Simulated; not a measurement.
SnS:

```
Sn S
1.0
     0.00000    3.26514    3.26514
     3.26514    0.00000    3.26514
     3.26514    3.26514    0.00000
Sn S
1 1
Direct
  0.00000 0.00000 0.00000
  0.25000 0.25000 0.25000
```

Measurements of this composition are mostly on another form, of space group No. 62.

Base run:

| Property | Result |
| --- | --- |
| Program | unnamed code |
| Functional | HSE06 form with a typed share of exact exchange |
| Potentials or basis | built-in PAW |
| Cutoff | 420 eV (not typed: the program's choice for these potentials) |
| k mesh | 4 × 4 × 4 |
| Occupations | fermi-dirac, width 0.05 eV |
| Spin | no spin polarisation |

Its results: band gap on the k mesh 0.26 eV, indirect (least direct gap 0.83 eV); pressure -0.3 GPa.

Task: The run is repeated on the same cell with these changes: share of exact exchange from 0.05 to 0.15. What comes out?

Result: Band gap on the k mesh 0.41 eV, indirect (least direct gap 1.01 eV); pressure -0.5 GPa.

Caveats: spin-orbit coupling is left out, which moves the levels of the heavy elements; the PAW data sets come from PBE, with cores solved anew for the run's functional, which leaves a small shift of forces and pressure; the thresholds are loose for stress.

A k mesh can miss the band edges.

Time and hardware: of two timed runs behind this (inputs of 2 atoms), the shorter took 16 s of wall time and the longer 17 s, on 2 threads of Intel Xeon Platinum 8259CL (Skylake/Cascade Lake). Launch command: `dft run input.yaml --threads 2 --pin off --max-ram 5632MiB --backend cpu --events-out ev --progress --plain --runs-dir out`. The hosts were shared, so the times are rough. The program was a development build.
